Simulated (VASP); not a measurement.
# FeNi (Tetrataenite) (P4/mmm) in VASP: notebook

The runs below take FeNi (Tetrataenite) through phonons, elastic constants, with PBE, PBEsol.

Everything below comes from runs of VASP 6.6.1. Logs are shortened: lines on timing, memory, paths and dates and some standing lists are left out, and cuts for length are marked.

### 1 The crystal as given

It takes space group P4/mmm (No. 123, tetragonal). Conventional cell: a = 2.533 Å, b = 2.533 Å, c = 3.582 Å, α = 90.00°, β = 90.00°, γ = 90.00°. Ni (site symmetry 4/mmm) is surrounded by 8 Fe at 2.53 Å and 4 Ni at 2.53 Å. Fe (site symmetry 4/mmm) is surrounded by 8 Ni at 2.53 Å and 4 Fe at 2.53 Å.

### 2 Phonons, PBE, collinear spin, ferromagnetic start

POSCAR

```
FeNi
1.0
    2.5330000000      0.0000000000      0.0000000000
    0.0000000000      2.5330000000      0.0000000000
    0.0000000000      0.0000000000      3.5820000000
Ni Fe
1 1
Direct
    0.5000000000      0.5000000000      0.5000000000
    0.0000000000      0.0000000000      0.0000000000
```

INCAR.step1

```
PREC = Accurate
ENCUT = 600
EDIFF = 1E-8
ISMEAR = -1
SIGMA = 0.05
LREAL = False
LASPH = True
NELM = 150
ALGO = Normal
ISIF = 3
LWAVE = False
LCHARG = False
ISPIN = 2
MAGMOM = 1 3
LORBIT = 11
LMAXMIX = 4
GGA = PE
IBRION = 2
NSW = 40
EDIFFG = -0.002
```

INCAR.step2

```
PREC = Accurate
ENCUT = 600
EDIFF = 1E-8
ISMEAR = -1
SIGMA = 0.05
LREAL = False
LASPH = True
NELM = 150
ALGO = Normal
ISIF = 2
LWAVE = False
LCHARG = False
ISPIN = 2
MAGMOM = 1 3
LORBIT = 11
LMAXMIX = 4
GGA = PE
IBRION = 8
NSW = 1
```

KPOINTS

```
regular mesh
0
Gamma
  7 7 6
```

Potentials or basis: VASP PAW PBE potentials, release 64 (Ni, Fe).

Run with:

```sh
> cat potpaw_PBE.64/Ni/POTCAR potpaw_PBE.64/Fe/POTCAR > POTCAR
> cp INCAR.step1 INCAR
> mpirun -np 1 vasp_std > vasp.out
> cp CONTCAR POSCAR
> cp INCAR.step2 INCAR
> mpirun -np 1 vasp_std > vasp.out
```

OUTCAR:

```text
PREC = Accurate
   ENCUT = 600
   EDIFF = 1E-8
   ISMEAR = -1
   LREAL = False
   LASPH = True
   NELM = 150
   ISIF = 2
   ISPIN = 2
   LORBIT = 11
   GGA = PE
   IBRION = 8
   NSW = 1

 ion  position               nearest neighbor table
   1  0.500  0.500  0.500-   2 2.52   2 2.52   2 2.52   2 2.52   2 2.52   2 2.52   2 2.52   2 2.52

   2  0.000  0.000  0.000-   1 2.52   1 2.52   1 2.52   1 2.52   1 2.52   1 2.52   1 2.52   1 2.52

  LATTYP: Found a simple tetragonal cell.
 ALAT       =     2.5034119273
 C/A-ratio  =     1.4340432659

  Lattice vectors:

 A1 = (   2.5034119273,   0.0000000000,   0.0000000000)
 A2 = (   0.0000000000,   2.5034119273,   0.0000000000)
 A3 = (   0.0000000000,   0.0000000000,   3.5900010160)

Analysis of symmetry for initial positions (statically):
=====================================================================
 Subroutine PRICEL returns:
 Original cell was already a primitive cell.

 Routine SETGRP: Setting up the symmetry group for a
 simple tetragonal supercell.

 Subroutine GETGRP returns: Found 16 space group operations
 (whereof 16 operations were pure point group operations)
 out of a pool of 16 trial point group operations.

The static configuration has the point symmetry D_4h.

Analysis of symmetry for dynamics (positions and initial velocities):
=====================================================================
 Subroutine PRICEL returns:
 Original cell was already a primitive cell.

 Routine SETGRP: Setting up the symmetry group for a
 simple tetragonal supercell.

 Subroutine GETGRP returns: Found 16 space group operations
 (whereof 16 operations were pure point group operations)
 out of a pool of 16 trial point group operations.

The dynamic configuration has the point symmetry D_4h.

Analysis of structural, dynamic, and magnetic symmetry:
=====================================================================
 Subroutine PRICEL returns:
 Original cell was already a primitive cell.

 Routine SETGRP: Setting up the symmetry group for a
 simple tetragonal supercell.

 Subroutine GETGRP returns: Found 16 space group operations
 (whereof 16 operations were pure point group operations)
 out of a pool of 16 trial point group operations.

The overall configuration has the point symmetry D_4h.

 Subroutine INISYM returns: Found 16 space group operations
 (whereof 16 operations are pure point group operations),
 and found     1 'primitive' translations

----------------------------------------------------------------------------------------

                                     Primitive cell

  volume of cell :      22.4988

  direct lattice vectors                    reciprocal lattice vectors
     2.503411927  0.000000000  0.000000000     0.399454836  0.000000000  0.000000000
     0.000000000  2.503411927  0.000000000     0.000000000  0.399454836  0.000000000
     0.000000000  0.000000000  3.590001016     0.000000000  0.000000000  0.278551453

  length of vectors
     2.503411927  2.503411927  3.590001016     0.399454836  0.399454836  0.278551453

  position of ions in fractional coordinates (direct lattice)
     0.500000000  0.500000000  0.500000000
     0.000000000  0.000000000  0.000000000

  ion indices of the primitive-cell ions
   primitive index   ion index
                 1           1
                 2           2

----------------------------------------------------------------------------------------

 KPOINTS: regular mesh

Automatic generation of k-mesh.
 Grid dimensions read from file:
 generate k-points for:    7    7    6

 Generating k-lattice:

  Cartesian coordinates                     Fractional coordinates (reciprocal lattice)
     0.057064977  0.000000000  0.000000000     0.142857143  0.000000000  0.000000000
     0.000000000  0.057064977  0.000000000     0.000000000  0.142857143  0.000000000
     0.000000000  0.000000000  0.046425242     0.000000000  0.000000000  0.166666667

  Length of vectors
     0.057064977  0.057064977  0.046425242

  Shift w.r.t. Gamma in fractional coordinates (k-lattice)
     0.000000000  0.000000000  0.000000000

 Subroutine IBZKPT returns following result:
 ===========================================

 Found     40 irreducible k-points:

[... 73 lines left out ...]
   IVDW    =     0    specifies the selected vdW correction
   LEPSILON=     F    determine dielectric tensor
   LRPA    =     F    only Hartree local field effects (RPA)
 spin polarized calculation
  energy-cutoff  :      600.00
  volume of cell :       22.50
 maximum number of plane-waves:       760
 NGX is ok and might be reduce to    20
   NGX =  9   NGY =  9   NGZ = 15

--------------------------------------- Ionic step        1  -------------------------------------------

 number of electron      18.0000001 magnetization       3.1295930

 Free energy of the ion-electron system (eV)
  ---------------------------------------------------
  ext. energy  EPLUGINS =         0.00000000
  ---------------------------------------------------
  free energy    TOTEN  =       -13.83487501 eV

  energy without entropy =      -13.82465886  energy(sigma->0) =      -13.82976694

 E-fermi :   7.5474     XC(G=0): -13.1094

 val. band max:        7.5373604306   @ k =   0.1429   0.1429   0.0000
 cond. band min:       7.5631401167   @ k =   0.0000   0.0000   0.1667
 fundamental gap:      0.0257796861
 Fermi energy:         7.5473981335

 spin component 1

 k-point     1 :       0.0000    0.0000    0.0000
  band No.  band energies     occupation
      1      -1.2274      1.00000
      2       2.5295      1.00000
      3       3.2330      1.00000
      4       5.0497      1.00000
      5       5.0753      1.00000
      6       5.0753      1.00000
      7       6.0016      1.00000
      8       6.2178      1.00000
      9       6.9451      0.99999
     10       7.1554      0.99961
     11       7.1554      0.99961
     12       9.8085      0.00000
     13      16.6667      0.00000
     14      22.3648      0.00000
[... 403 lines left out ...]
      4       4.9631      1.00000
      5       5.0769      1.00000
      6       5.2800      1.00000
      7       5.7191      1.00000
      8       5.8019      1.00000
      9       6.7028      1.00000
     10       6.9142      1.00000
     11       7.1550      0.99961
     12       9.0836      0.00000
     13      13.5922      0.00000
     14      15.7136      0.00000
     15      25.9750      0.00000

 [... further k-points ...]

 spin component 2

 k-point     1 :       0.0000    0.0000    0.0000
  band No.  band energies     occupation
      1      -1.1585      1.00000
      2       3.6067      1.00000
      3       4.3140      1.00000
      4       6.2479      1.00000
      5       6.2479      1.00000
      6       6.5783      1.00000
      7       7.1329      0.99975
      8       7.8692      0.00160
      9       9.2566      0.00000
     10       9.2567      0.00000
     11       9.6993      0.00000
     12       9.8979      0.00000
     13      17.6233      0.00000
     14      22.5678      0.00000
[... 416 lines left out ...]
 [... further k-points ...]
[... 5 lines left out ...]
  --------------------------------------------------------------------------------------
  -------------------------------------------------------------------------------------
  Total       -0.0012774     -0.0012774      0.0021583      0.0000000     -0.0000000     -0.0000000
  in kB       -0.0909688     -0.0909688      0.1536951      0.0000000     -0.0000000     -0.0000000
  external PRESSURE =      -0.0094141 kB  Pullay stress =       0.0000000 kB

 VOLUME and BASIS-vectors are now :
 -----------------------------------------------------------------------------
  energy-cutoff  :      600.00
  volume of cell :       22.50
      direct lattice vectors                 reciprocal lattice vectors
     2.503411927  0.000000000  0.000000000     0.399454836  0.000000000  0.000000000
     0.000000000  2.503411927  0.000000000     0.000000000  0.399454836  0.000000000
     0.000000000  0.000000000  3.590001016     0.000000000  0.000000000  0.278551453

 POSITION                                       TOTAL-FORCE (eV/Angst)
 -----------------------------------------------------------------------------------
      1.25171      1.25171      1.79500         0.000000      0.000000      0.000000
      0.00000      0.00000      0.00000         0.000000      0.000000      0.000000
 -----------------------------------------------------------------------------------
    total drift:                               -0.000000      0.000000      0.000000

  FREE ENERGIE OF THE ION-ELECTRON SYSTEM (eV)
  ---------------------------------------------------
  free  energy   TOTEN  =       -13.8348750137 eV

  energy  without entropy=      -13.8246588627  energy(sigma->0) =      -13.82976694

[... ionic steps 2 to 3 ...]

--------------------------------------- Ionic step        4  -------------------------------------------

------------------------ aborting loop because EDIFF is reached ----------------------------------------
[... 11 lines left out ...]
[... ionic steps 8 to 8 ...]

--------------------------------------- Ionic step        9  -------------------------------------------

 Free energy of the ion-electron system (eV)
  ---------------------------------------------------
  ---------------------------------------------------
  free energy    TOTEN  =        -0.16517159 eV

  energy without entropy =       -0.16517160

------------------------ aborting loop because EDIFF is reached ----------------------------------------

 INTERNAL STRAIN TENSOR  FOR ION    2  DIRECTION 3   (eV/Angst):
 -----------------------------------------------------------------------------
     0.01262  0.00000 -0.00000
     0.00000  0.01262  0.00000
     0.00000  0.00000 -0.00573

 INTERNAL STRAIN TENSOR FOR ION    2 for displacements in x,y,z  (eV/Angst):
          X           Y           Z          XY          YZ          ZX
  --------------------------------------------------------------------------------
  x     0.00000     0.00000     0.00000     0.00000     0.00000     0.00000
  y     0.00000     0.00000     0.00000     0.00000     0.00000     0.00000
  z     0.00000     0.00000     0.00000     0.00000     0.00000     0.00000

 SECOND DERIVATIVES (NOT SYMMETRIZED)
 ------------------------------------
               1X          1Y          1Z          2X          2Y          2Z
  1X    -4.289595    0.000000    0.000000    4.289595    0.000000    0.000000
  1Y     0.000000   -4.289595    0.000000    0.000000    4.289595    0.000000
  1Z    -0.000000   -0.000000   -8.351716    0.000000    0.000000    8.351716
  2X     4.301965    0.000000    0.000000   -4.301965    0.000000    0.000000
  2Y     0.000000    4.301965    0.000000    0.000000   -4.301965    0.000000
  2Z     0.000000    0.000000    8.342966    0.000000    0.000000   -8.342966

 Eigenvectors and eigenvalues of the dynamical matrix
 ----------------------------------------------------

   1 f  =    8.443313 THz    53.050903 2PiTHz  281.638622 cm-1    34.918723 meV
             X         Y         Z           dx          dy          dz
      1.251706  1.251706  1.795001     0.000000    0.000000   -0.698463
      0.000000  0.000000  0.000000     0.000000    0.000000    0.715646
[... 21 lines left out ...]
   6 f/i=    0.004359 THz     0.027389 2PiTHz    0.145401 cm-1     0.018027 meV
             X         Y         Z           dx          dy          dz
      1.251706  1.251706  1.795001     0.716331    0.000000    0.000000
      0.000000  0.000000  0.000000     0.697761    0.000000    0.000000

--------------------------------------------------------------------------------------------------------

 ELASTIC MODULI CONTR FROM IONIC RELAXATION (kBar)
 Direction    XX          YY          ZZ          XY          YZ          ZX
 --------------------------------------------------------------------------------
 XX           0.0000      0.0000      0.0000      0.0000      0.0000      0.0000
 YY           0.0000      0.0000      0.0000      0.0000      0.0000      0.0000
 ZZ           0.0000      0.0000      0.0000      0.0000      0.0000      0.0000
 XY           0.0000      0.0000      0.0000      0.0000      0.0000      0.0000
 YZ           0.0000      0.0000      0.0000      0.0000      0.0000      0.0000
 ZX           0.0000      0.0000      0.0000      0.0000      0.0000      0.0000
 --------------------------------------------------------------------------------

 total charge

# of ion       s       p       d       tot
------------------------------------------
    1        0.512   0.530   8.315   9.358
    2        0.472   0.502   6.199   7.173
--------------------------------------------------
tot          0.984   1.033  14.515  16.532

 magnetization (x)

# of ion       s       p       d       tot
------------------------------------------
    1       -0.031  -0.065   0.669   0.573
    2       -0.002  -0.024   2.596   2.569
--------------------------------------------------
tot         -0.033  -0.089   3.265   3.142
```

Wall time 8.3 min (1 thread of Intel Xeon Platinum 8259CL at 2.50GHz (Skylake/Cascade Lake), shared host); peak memory 0.27 GiB.

What came out:

```
Relaxed volume                                          : 11.25 Å³/atom
Relaxed cell                                            : a = 2.503 Å, b = 2.503 Å, c = 3.590 Å, α = 90.00°, β = 90.00°, γ = 90.00°
Space group after relaxing (to 0.05 Å)                  : P4/mmm (No. 123)
Net moment                                              : 3.13 μB per cell
Site moments                                            : Ni +0.57; Fe +2.57 μB
Valence electrons inside the program's atomic spheres   : Ni 9.36; Fe 7.17
Highest phonon frequency at Γ, LO-TO splitting left out : 282 cm⁻¹
```

Step by step:
| step | energy change (eV) | largest force (eV/Å) | pressure (GPa) | volume (Å³) |
| --- | --- | --- | --- | --- |
| 1 | 0.0000 | 0.0000 | -3.62 | 22.98 |
| 2 | -0.0024 | 0.0000 | 3.29 | 22.13 |
| 3 | -0.0059 | 0.0000 | 0.15 | 22.49 |
| 4 | -0.0065 | 0.0000 | 0.11 | 22.49 |
| 5 | -0.0067 | 0.0000 | 0.08 | 22.49 |
| 6 | -0.0067 | 0.0000 | 0.09 | 22.49 |
| 7 | -0.0067 | 0.0000 | -0.10 | 22.51 |
| 8 | -0.0067 | 0.0000 | 0.02 | 22.50 |
| 9 | -0.0067 | 0.0000 | 0.00 | 22.50 |

Final structure:
```
CELL_PARAMETERS angstrom
2.50341 0.00000 0.00000
0.00000 2.50341 0.00000
0.00000 0.00000 3.59000
ATOMIC_POSITIONS crystal
Ni 0.50000 0.50000 0.50000
Fe 0.00000 0.00000 0.00000
```

Phonon frequencies in cm⁻¹ (negative: imaginary):
```csv
q point,frequencies
"(0.000, 0.000, 0.000)",0 0 0 202 202 282
```

### 3 Elastic constants, PBE, collinear spin, ferromagnetic start

POSCAR is that of step 2.

INCAR.step1

```
PREC = Accurate
ENCUT = 600
EDIFF = 1E-8
ISMEAR = -1
SIGMA = 0.05
LREAL = F
LASPH = T
NELM = 100
ALGO = Normal
ISIF = 3
LWAVE = F
LCHARG = F
ISPIN = 2
MAGMOM = 1 3
LORBIT = 11
LMAXMIX = 4
GGA = PE
IBRION = 2
NSW = 40
EDIFFG = -0.002
```

INCAR.step2

```
PREC = Accurate
ENCUT = 600
EDIFF = 1E-8
ISMEAR = -1
SIGMA = 0.05
LREAL = F
LASPH = T
NELM = 100
ALGO = Normal
ISIF = 3
LWAVE = F
LCHARG = F
ISPIN = 2
MAGMOM = 1 3
LORBIT = 11
LMAXMIX = 4
GGA = PE
IBRION = 6
NFREE = 2
POTIM = 0.015
NSW = 1
```

KPOINTS

```
Automatic mesh
0
Gamma
  7 7 6
```

Potentials or basis: VASP PAW PBE potentials, release 64 (Ni, Fe).

Run with:

```sh
> cat potpaw_PBE.64/Ni/POTCAR potpaw_PBE.64/Fe/POTCAR > POTCAR
> cp INCAR.step1 INCAR
> mpirun -np 1 vasp_std > vasp.out
> cp CONTCAR POSCAR
> cp INCAR.step2 INCAR
> mpirun -np 1 vasp_std > vasp.out
```

Run time: 16 min. Hardware: 1 thread of Intel Xeon Platinum 8259CL at 2.50GHz (Skylake/Cascade Lake), shared host; peak memory 0.25 GiB.

The run converged. Its results:

```yaml
Relaxed_volume: 11.25 Å³/atom
Relaxed_cell: a = 2.503 Å, b = 2.503 Å, c = 3.590 Å, α = 90.00°, β = 90.00°, γ = 90.00°
Space_group_after_relaxing_to_0.05_Å: P4/mmm (No. 123)
Net_moment: 3.13 μB per cell
Site_moments: Ni +0.57; Fe +2.57 μB
Valence_electrons_inside_the_program's_atomic_spheres: Ni 9.36; Fe 7.17
Voigt_bulk_modulus: 186 GPa
Highest_phonon_frequency_at_Γ_LO-TO_splitting_left_out: 282 cm⁻¹
```

Step by step:
```csv
step,energy change (eV),largest force (eV/Å),pressure (GPa),volume (Å³)
1,0.0000,0.0000,-3.62,22.98
2,-0.0024,0.0000,3.29,22.13
3,-0.0059,0.0000,0.15,22.49
4,-0.0065,0.0000,0.11,22.49
5,-0.0067,0.0000,0.08,22.49
6,-0.0067,0.0000,0.09,22.49
7,-0.0067,0.0000,-0.10,22.51
8,-0.0067,0.0000,0.02,22.50
9,-0.0067,0.0000,0.00,22.50
```

Final structure:
```cif
data_structure
_symmetry_space_group_name_H-M 'P 1'
_symmetry_Int_Tables_number 1
_cell_length_a 2.5034
_cell_length_b 2.5034
_cell_length_c 3.5900
_cell_angle_alpha 90.000
_cell_angle_beta 90.000
_cell_angle_gamma 90.000
_cell_volume 22.50
loop_
_atom_site_label
_atom_site_type_symbol
_atom_site_fract_x
_atom_site_fract_y
_atom_site_fract_z
_atom_site_occupancy
Ni1 Ni 0.50000 0.50000 0.50000 1
Fe1 Fe 0.00000 0.00000 0.00000 1
```

Phonon frequencies in cm⁻¹ (negative: imaginary):
| q point | frequencies |
| --- | --- |
| (0.000, 0.000, 0.000) | 0 0 0 202 202 282 |

Elastic tensor in Voigt notation (GPa, in the Cartesian axes of the cell as first typed):
```
345  59 144   0   0   0
 59 345 144   0   0   0
144 144 293   0   0   0
  0   0   0 134   0   0
  0   0   0   0 134   0
  0   0   0   0   0  34
```

Clamped-ion elastic tensor (GPa):
```
345  59 144   0   0   0
 59 345 144   0   0   0
144 144 293   0   0   0
  0   0   0 134   0   0
  0   0   0   0 134   0
  0   0   0   0   0  34
```

(Continued in part 2 of 2.)
